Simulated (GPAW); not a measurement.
A run of GPAW 26.7.0 is set up as follows.

Contents of run.py:

```python
from ase import Atoms
from ase.filters import FrechetCellFilter
from ase.io import write
from ase.optimize import BFGS
from gpaw import GPAW, PW, setup_paths

setup_paths.insert(0, '.')

atoms = Atoms(['Pt', 'Pt', 'Pt', 'Sn'],
              cell=[[4.0, 0.0, 0.0],
                    [0.0, 4.0, 0.0],
                    [0.0, 0.0, 4.0]],
              scaled_positions=[[0.5, 0.5, 0.0],
                                [0.5, 0.0, 0.5],
                                [0.0, 0.5, 0.5],
                                [0.0, 0.0, 0.0]],
              pbc=True)

calc = GPAW(mode=PW(600),
            xc='PBEsol',
            kpts={'size': (6, 6, 6), 'gamma': True},
            occupations={'name': 'fermi-dirac', 'width': 0.05},
            nbands=52,
            convergence={'density': 1e-05, 'forces': 0.0001},
            maxiter=150,
            txt='gpaw.txt')
atoms.calc = calc
opt = BFGS(FrechetCellFilter(atoms), trajectory='relax.traj', logfile='-')
done = opt.run(fmax=0.02, steps=60)
calc.write('gs.gpw')
write('result.traj', atoms)
print('Converged:', done)
print('Cell:', atoms.cell.cellpar().round(4))
print('Volume:', round(atoms.get_volume(), 4))
print(atoms.get_scaled_positions().round(5))
```

Potentials or basis: PAW data sets generated in the run's folder for this functional, pw.

Run with:

```bash
$ gpaw-setup -f PBEsol Pt Sn
$ OMP_NUM_THREADS=1 python run.py
```

**Question.** Estimate the space group after relaxing (to 0.05 Å).

**Answer.** Pm-3m (No. 221).

**Question.** What does it give for the relaxed cell?

**Answer.** a = 4.004 Å, b = 4.004 Å, c = 4.004 Å, α = 90.00°, β = 90.00°, γ = 90.00°.

**Question.** What does it give for the band gap on the k mesh?

**Answer.** None (metal or under the smearing width).

Step by step:
| step | energy change (eV) | largest force (eV/Å) | pressure (GPa) | volume (Å³) |
| --- | --- | --- | --- | --- |
| 1 | 0.0000 | 0.0000 | 0.77 | 64.00 |
| 2 | -0.0002 | 0.0000 | 0.58 | 64.05 |
| 3 | -0.0005 | 0.0000 | 0.00 | 64.21 |

Caveat: the real-space grid changes only in steps as the cell moves. Spin-orbit coupling is left out, which matters for the levels of Pt.

Timing: the PBEsol cell relaxation behind this (4 atoms in its input) took 2 min of wall time on one thread of Arm Neoverse V2. The host was shared with other jobs, which can slow a run.
